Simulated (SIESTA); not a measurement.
Crystal: MnSe.

```
CELL_PARAMETERS angstrom
0.00000 2.91000 2.91000
2.91000 0.00000 2.91000
2.91000 2.91000 0.00000
ATOMIC_POSITIONS crystal
Se 0.75000 0.75000 0.75000
Mn 0.00000 0.00000 0.00000
```

| Item | Value |
| --- | --- |
| Program | SIESTA 5.4.2 |
| Task | relaxation of cell and atoms |
| Functional | revPBE |
| Potentials or basis | SG15 1.2 NC or PseudoDojo by element (PBE files) |
| Basis | DZ (energy shift 0.002 Ry) |
| Grid cutoff | 1200 Ry |
| Energy shift | 0.002 Ry |
| k mesh | 6 × 6 × 6 |
| Occupations | fermi-dirac, width 0.05 eV |
| Spin | collinear spin, ferromagnetic start |
| Starting moments | [0.0, 4.0] μB |
| Hubbard terms | Mn d U = 4.5 eV |

At the start: pressure 9.4 GPa; volume 24.64 Å³/atom.

**Question.** How do energy, volume and symmetry change on relaxing?

**Answer.** Over 5 steps the energy falls by 112.5 meV/atom and the volume is 29.04 Å³/atom (+17.8 %); space group F-43m (No. 216, to 0.05 Å); moment 5.00 μB per cell.

The path:
```csv
step,energy change (eV),largest force (eV/Å),pressure (GPa),volume (Å³)
1,0.0000,0.0000,9.44,49.28
2,-0.0203,0.0000,8.90,49.64
3,-0.2195,0.0000,1.16,56.54
4,-0.2249,0.0000,0.07,57.97
5,-0.2250,0.0000,0.00,58.07
```

Final structure:
```yaml
crystal:
  lattice:
    - [0.00002, 3.07356, 3.07356]
    - [3.07356, 0.00002, 3.07356]
    - [3.07356, 3.07356, 0.00002]
  atoms:
    - { symbol: Se, position: [0.75000, 0.75000, 0.75000] }
    - { symbol: Mn, position: [0.00000, 0.00000, 0.00000] }
```

Caveat: the basis has no polarisation orbitals; semicore shells carry a single zeta, which can move pressures by several GPa and volumes by a few percent; the volume moved by over 15 %; the potentials were made for another functional, which shifts forces and pressure; the volume moved by +18 % from the deposited cell, more than functionals usually miss; the basis of atomic orbitals isn't converged, which shifts pressures, moduli and gaps; a cell with one magnetic atom can't hold antiferromagnetic order, which such compounds often take.

The revPBE+U cell relaxation behind this (2 atoms in its input) needed 2.7 min on one thread of Arm Neoverse V1. The command was `siesta MnSe.fdf > MnSe.out 2>&1`. The host was shared with other jobs.
